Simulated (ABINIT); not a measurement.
A calculation with ABINIT 10.8.3 (patched build) of SnS (ASE script, structure from a P1 CIF):

The input run.py:

```python
import json, os
import numpy as np
from ase.units import GPa
from ase.calculators.abinit import Abinit, AbinitProfile
from ase.io import read

atoms = read('SnS.cif')

profile = AbinitProfile(command='abinit', pp_paths=[os.path.abspath('pseudos')])
params = dict(
    pps='pawxml', xc='PBE',
    chksymtnons=0,
    tolsym=1e-06,
    ecut=598.6505,
    pawecutdg=1197.301,
    kptopt=1,
    ngkpt=[7, 7, 7],
    nshiftk=1,
    shiftk=[0.0, 0.0, 0.0],
    ixc=11,
    nband=24,
    occopt=3,
    tsmear=0.05,
    nstep=100,
    tolvrs=1e-09,
    prtwf=0,
    prtden=0,
)

atoms.calc = Abinit(profile=profile, directory='run', **params)
energy = atoms.get_potential_energy()
forces = atoms.get_forces()
stress = atoms.get_stress()
print(f'energy {energy:.6f} eV')
print('forces (eV/A)')
print(np.round(forces, 5))
print('stress (GPa, Voigt, tension positive)', np.round(stress / GPa, 4))
json.dump(dict(energy=energy, forces=forces.tolist(), stress=stress.tolist(), cell=atoms.cell.tolist(), frac=atoms.get_scaled_positions(wrap=False).tolist()), open('results.json', 'w'))
```

File SnS.cif:

```cif
data_SnS
_cell_length_a 6.10320211
_cell_length_b 6.10320211
_cell_length_c 4.17700000
_cell_angle_alpha 90.00000000
_cell_angle_beta 90.00000000
_cell_angle_gamma 140.26798742
_space_group_name_H-M_alt 'P1'
_space_group_name_Hall 'P 1'
_space_group_IT_number 1
loop_
_space_group_symop_operation_xyz
'x,y,z'
loop_
_atom_site_label
_atom_site_type_symbol
_atom_site_symmetry_multiplicity
_atom_site_Wyckoff_symbol
_atom_site_fract_x
_atom_site_fract_y
_atom_site_fract_z
_atom_site_occupancy
Sn1 Sn 1 a 0.1200000000 0.8800000000 0.7500000000 1
Sn2 Sn 1 a 0.8800000000 0.1200000000 0.2500000000 1
S1 S 1 a 0.3490000000 0.6510000000 0.7500000000 1
S2 S 1 a 0.6510000000 0.3490000000 0.2500000000 1
```

Potentials or basis: JTH PAW PBE v2.0.

Launch:

```sh
$ python run.py
```

Measurements of this composition are mostly on another form, of space group No. 62.

Question: Write the same calculation in another form: native input, structure from a POSCAR.

Answer: As run:

The input run.abi:

```
# Pseudopotentials
pp_dirpath "./"
pseudos "Sn.GGA_PBE-JTH.xml, S.GGA_PBE-JTH.xml"

# Structure
structure "poscar:POSCAR"
natom 4
chkprim 0
chksymtnons 0
tolsym 1.0e-6

# Plane-wave basis
ecut 22.0
pawecutdg 44.0

# k points
kptopt 1
ngkpt 7 7 7
nshiftk 1
shiftk 0.0 0.0 0.0

# Exchange and correlation
ixc 11

# Bands and occupations
nband 24
occopt 3
tsmear 0.00183747

# SCF cycle
nstep 100
tolvrs 1.0e-9

# Output
iomode 3
prtwf 0
prtden 0
prteig 0
prtebands 0
enunit 1
```

Contents of POSCAR:

```
SnS
1.0
    2.0740000000     -5.7400000000      0.0000000000
    2.0740000000      5.7400000000      0.0000000000
    0.0000000000      0.0000000000      4.1770000000
Sn S
2 2
Direct
    0.1200000000      0.8800000000      0.7500000000  Sn
    0.8800000000      0.1200000000      0.2500000000  Sn
    0.3490000000      0.6510000000      0.7500000000  S
    0.6510000000      0.3490000000      0.2500000000  S
```

Potentials or basis: JTH PAW PBE v2.0.

Run with:

```console
$ abinit run.abi > log 2>&1
```

Both were run:

|  | ASE script, structure from a P1 CIF | native input, structure from a POSCAR |
| --- | --- | --- |
| Pressure | -1.3 GPa | -1.3 GPa |
| Largest force | 0.414 eV/Å | 0.414 eV/Å |
| Band gap on the k mesh | 0.84 eV, indirect (least direct gap 0.98 eV) | 0.84 eV, indirect (least direct gap 0.98 eV) |
| Valence electrons inside the program's atomic spheres | Sn 11.75; S 3.52 | Sn 11.75; S 3.52 |

Keys that steer only the numerical path or the files written may differ.

Caveat: spin-orbit coupling is left out, which moves the levels of the heavy elements; an odd mesh through Γ misses points on the zone boundary, where band edges often lie; the cell was measured hot, at 905 K.

Cost: of two timed runs behind this (PBE single point; inputs of 4 atoms), the shorter took 3.8 min of wall time and the longer 3.9 min, on one thread of Arm Neoverse V1. The hosts were shared with other jobs, which can slow a run.
